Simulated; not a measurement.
Runs of the program on AgI. The structure is cubic, space group F-43m (No. 216). Conventional cell: a = 6.473 Å, b = 6.473 Å, c = 6.473 Å, α = 90.00°, β = 90.00°, γ = 90.00°. I (site symmetry -43m) has 4 Ag at 2.80 Å as nearest neighbours. Ag (site symmetry -43m) has 4 I at 2.80 Å as nearest neighbours. Measurements of this composition are mostly on another form, of space group No. 229.

| share of exact exchange | gap on the mesh (eV) | pressure (GPa) |
| --- | --- | --- |
| 0.05 | 1.57 | 2.3 |
| 0.2 | 2.28 | (a) |
| 0.1 | (b) | 2.3 |
| 0.4 | 3.25 | 2.1 |
| 0.5 | 3.75 | 2.1 |

Alike in all rows: task single point; level HSE(alpha, omega); potentials or basis all-electron PAW datasets made for the crystal; no spin polarisation; cell as given; k mesh 4 × 4 × 4; cutoff (eV) 290; smearing fermi-dirac 0.05 eV; the mesh is coarse, so values aren't converged.

Fill in the values left out.

(a) 2.2; (b) 1.80.

Caveats: all runs use coarse meshes; spin-orbit coupling is left out, which moves the levels of the heavy elements.

A k mesh can miss the band edges, and the runs leave out spin-orbit coupling on Ag, I.

Cost: 5 timed runs behind this (HSE(alpha single point; inputs of 2 atoms) took 3.7 to 5 min of wall time each (median 4.2 min), on one thread of Intel Xeon at 2.5 GHz (Skylake/Cascade Lake). The hosts were shared, and the program was a development build.
